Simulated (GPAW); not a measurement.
A run of GPAW 26.7.0:

Contents of run.py:

```python
from ase import Atoms
from ase.filters import FrechetCellFilter
from ase.io import write
from ase.optimize import BFGS
from ase.units import GPa
from gpaw import GPAW, PW, setup_paths

setup_paths.insert(0, '.')

atoms = Atoms(['Ti', 'Ti', 'P', 'P'],
              cell=[[4.2339101657, 0.0, 0.0],
                    [-2.1169550828, 3.6666737608, 0.0],
                    [0.0, 0.0, 4.870924]],
              scaled_positions=[[0.3333333333, 0.6666666667, 0.25],
                                [0.6666666667, 0.3333333333, 0.75],
                                [0.6666666667, 0.3333333333, 0.25],
                                [0.3333333333, 0.6666666667, 0.75]],
              pbc=True)

calc = GPAW(mode=PW(600),
            xc='PBEsol',
            kpts={'size': (5, 5, 4), 'gamma': True},
            occupations={'name': 'fermi-dirac', 'width': 0.05},
            nbands=33,
            convergence={'density': 1e-05, 'forces': 0.0001},
            maxiter=150,
            txt='gpaw.txt')
atoms.calc = calc
opt = BFGS(FrechetCellFilter(atoms, scalar_pressure=2 * GPa), trajectory='relax.traj', logfile='-')
done = opt.run(fmax=0.02, steps=60)
calc.write('gs.gpw')
write('result.traj', atoms)
print('Converged:', done)
print('Cell:', atoms.cell.cellpar().round(4))
print('Volume:', round(atoms.get_volume(), 4))
print(atoms.get_scaled_positions().round(5))
```

Potentials or basis: PAW data sets generated in the run's folder for this functional, pw.

Launch:

```bash
$ gpaw-setup -f PBEsol P Ti
$ OMP_NUM_THREADS=1 python run.py
```

Hardware: 1 thread of Intel(R) Xeon(R) Processor @ 2.50GHz (Skylake/Cascade Lake), with other jobs on the host.

Problem. How long does it take, and how much memory?

Solution. Run time: 5.1 min on 1 thread of Intel(R) Xeon(R) Processor @ 2.50GHz (Skylake/Cascade Lake), with other jobs on the host, peak memory 0.25 GiB. Counts: scf iterations 55, plane waves 2545, bands 33, k points 17, ion steps 6.
